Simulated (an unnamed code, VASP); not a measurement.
**Ni in VASP and in the unnamed code**

```
Ni
1.0
     0.00000    1.71044    1.71044
     1.71044    0.00000    1.71044
     1.71044    1.71044    0.00000
Ni
1
Direct
  0.00000 0.00000 0.00000
```

Alike in both runs: functional LDA; k mesh 15 × 15 × 15; occupations fermi-dirac, width 0.1 eV; no spin polarisation.

The unnamed code relaxed the structure, and its values are those at the end. VASP's run is a single point on that final structure, the one shown.

```csv
,VASP,unnamed code
version,VASP 6.6.1,unnamed code
potentials or method,"VASP PAW LDA potentials, release 64 (Ni)","plane waves (420 eV) with PAW, scalar-relativistic"
plane-wave cutoff (eV),520,420
valence electrons in the cell,10,18
```

|  | VASP | unnamed code | unnamed code less VASP |
| --- | --- | --- | --- |
| pressure (GPa) | -0.1 | 0.0 | +0.07 |

The two sets of potentials don't hold the same shells in valence. The unnamed code warned: «pseudo_functional_mismatch».

Caveats: the run has no spin polarisation. Spin polarisation is off, so any magnetic state and its effect on volume and gap are missing.
